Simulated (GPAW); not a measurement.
Mg:

```
Mg
1.0
     3.20930    0.00000    0.00000
    -1.60465    2.77934    0.00000
     0.00000    0.00000    5.21030
Mg
2
Direct
  0.66667 0.33333 0.75000
  0.33333 0.66667 0.25000
```

| Item | Value |
| --- | --- |
| Program | GPAW 26.7.0 |
| Task | relaxation of cell and atoms |
| Functional | PBE |
| Potentials or basis | GPAW PAW data sets (gpaw-data 1.2.1) |
| Cutoff | 800 eV |
| Basis | pw |
| k mesh | 7 × 7 × 4 |
| Occupations | fermi-dirac, width 0.05 eV |
| Spin | no spin polarisation |

At the start: pressure -0.3 GPa; volume 23.24 Å³/atom.

Problem. How do energy, volume and symmetry change on relaxing?

Solution. Over 8 steps the energy falls by 6.6 meV/atom and the volume is 23.08 Å³/atom (-0.7 %); space group P6_3/mmc (No. 194, to 0.05 Å).

The path:
```tsv
step	energy change (eV)	largest force (eV/Å)	pressure (GPa)	volume (Å³)
1	0.0000	0.0000	-0.32	46.47
2	-0.0017	0.0000	-0.29	46.43
3	-0.0117	0.0000	0.24	45.81
4	-0.0127	0.0000	0.36	45.71
5	-0.0128	0.0000	0.29	45.78
6	-0.0129	0.0000	0.19	45.90
7	-0.0132	0.0000	0.02	46.12
8	-0.0132	0.0000	-0.01	46.16
```

Final structure:
```yaml
crystal:
  lattice:
    - [3.14741, 0.00000, 0.00000]
    - [-1.57370, 2.72573, 0.00000]
    - [0.00000, 0.00000, 5.38016]
  atoms:
    - { symbol: Mg, position: [0.66667, 0.33333, 0.75000] }
    - { symbol: Mg, position: [0.33333, 0.66667, 0.25000] }
```

Caveat: the real-space grid changes only in steps as the cell moves.

A run of the PBE cell relaxation behind this (2 atoms in its input) took 1.9 min (wall time) on one thread of Arm Neoverse V2. The host was shared, so the time is rough.
